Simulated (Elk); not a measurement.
**CdI2: Fourier components of the all-electron density**

```
CELL_PARAMETERS angstrom
4.29101 0.00000 0.00000
-2.14551 3.71612 0.00000
0.00000 0.00000 7.30358
ATOMIC_POSITIONS crystal
Cd 0.00000 0.00000 0.00000
I 0.33333 0.66667 0.23579
I 0.66667 0.33333 0.76421
```

Atom numbers follow the list: Cd1, I2, I3.

The conventional cell has a = 4.291 Å, b = 4.291 Å, c = 7.304 Å, α = 90.00°, β = 90.00°, γ = 120.00°. Cd (atom 1) has 6 I at 3.02 Å as nearest neighbours. I (atom 2) has 3 Cd at 3.02 Å as nearest neighbours.

Structure from Materials Project entry mp-567259 (possibly hypothetical), not relaxed further.

No spin–orbit coupling, which matters for the heavy atoms here.

Level of theory: DFT, PBE, all-electron APW+lo, Dirac cores, scalar-relativistic bands in Elk 11.2.3 with local patches.

Settings: a Γ-centred 8×8×4 k mesh, Fermi–Dirac smearing of 0.0272 eV, R·Kmax = 8 on the mean sphere radius, lmax = 10, no spin polarisation; no run of a second program bears this one out, and levels, gaps and moments can depend on Elk's basis and start.

|F| is in electrons for the cell listed above (3 atoms), for atoms at rest (no thermal factor, no anomalous dispersion); h k l refer to that cell's reciprocal vectors, one member of each set of equal d and |F|.

| h k l | count | d (Å) | sin θ/λ (1/Å) | F modulus (e) |
| --- | --- | --- | --- | --- |
| 0 0 1 | 2 | 7.3036 | 0.068 | ? |
| 1 0 0 | 6 | 3.7161 | 0.135 | ? |
| 0 0 2 | 2 | 3.6518 | 0.137 | 49.29 |
| 1 -1 -1 | 6 | 3.3121 | 0.151 | 41.22 |
| 0 1 1 | 6 | 3.3121 | 0.151 | 116.54 |
| 0 1 2 | 6 | 2.6047 | 0.192 | 94.75 |
| 0 1 -2 | 6 | 2.6047 | 0.192 | 68.25 |
| 0 0 3 | 2 | 2.4345 | 0.205 | ? |
| 1 -2 0 | 6 | 2.1455 | 0.233 | 117.51 |
| 1 -2 1 | 12 | 2.0585 | 0.243 | 43.40 |
| 1 0 -3 | 6 | 2.0364 | 0.246 | 19.40 |
| 0 1 -3 | 6 | 2.0364 | 0.246 | 112.75 |

Question: Fill in the row 0 0 1.

Answer: |F| = 55.40 e.

Question: Fill in the row 0 0 3.

Answer: |F| = 16.17 e.

Question: Fill in the row 1 0 0.

Answer: |F| = 4.15 e.

Question: What is F(000)?

Answer: The number of electrons in the cell, 154.

The Elk run behind this (3 atoms in its input) took 2.6 min on one thread (processor not recorded).
